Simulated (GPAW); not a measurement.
The system is Te2Pt (Moncheite).

```
Pt Te
1.0
     4.01000    0.00000    0.00000
    -2.00500    3.47276    0.00000
     0.00000    0.00000    5.20100
Pt Te
1 2
Direct
  0.00000 0.00000 0.00000
  0.66667 0.33333 0.75000
  0.33333 0.66667 0.25000
```

```yaml
Program: GPAW 26.7.0
Task: relaxation of cell and atoms
Functional: BP86
Potentials_or_basis: PAW data sets generated in the run's folder for this functional
Cutoff: 600 eV
Basis: pw
k_mesh: 6 × 6 × 4
Occupations: fermi-dirac, width 0.05 eV
Spin: no spin polarisation
```

At the start: pressure 8.7 GPa; volume 24.14 Å³/atom.

Task: How do energy, volume and symmetry change on relaxing?

Result: Over 12 steps the energy falls by 54.1 meV/atom and the volume is 26.19 Å³/atom (+8.5 %); space group P-3m1 (No. 164, to 0.05 Å).

Step by step:
| step | energy change (eV) | largest force (eV/Å) | pressure (GPa) | volume (Å³) |
| --- | --- | --- | --- | --- |
| 1 | 0.0000 | 1.0244 | 8.74 | 72.43 |
| 2 | -0.0858 | 0.6135 | 5.66 | 73.80 |
| 3 | -0.1524 | 0.0205 | 0.91 | 76.43 |
| 4 | -0.1539 | 0.0882 | 0.34 | 76.84 |
| 5 | -0.1546 | 0.1052 | 0.12 | 77.07 |
| 6 | -0.1565 | 0.1119 | -0.28 | 77.65 |
| 7 | -0.1587 | 0.0766 | -0.47 | 78.25 |
| 8 | -0.1604 | 0.0068 | -0.37 | 78.65 |
| 9 | -0.1610 | 0.0368 | -0.16 | 78.69 |
| 10 | -0.1614 | 0.0553 | 0.01 | 78.63 |
| 11 | -0.1619 | 0.0607 | 0.18 | 78.56 |
| 12 | -0.1624 | 0.0419 | 0.22 | 78.57 |

Final structure:
```
Pt Te
1.0
     4.08401    0.00000    0.00000
    -2.04200    3.53685    0.00000
     0.00000    0.00000    5.43977
Pt Te
1 2
Direct
  0.00000 0.00000 0.00000
  0.66667 0.33333 0.74910
  0.33333 0.66667 0.25090
```

Caveat: the real-space grid changes only in steps as the cell moves.

Timing: the BP86 cell relaxation behind this (3 atoms in its input) took 6.5 min of wall time on one thread of Arm Neoverse V1. The host was shared with other jobs, which can slow a run.
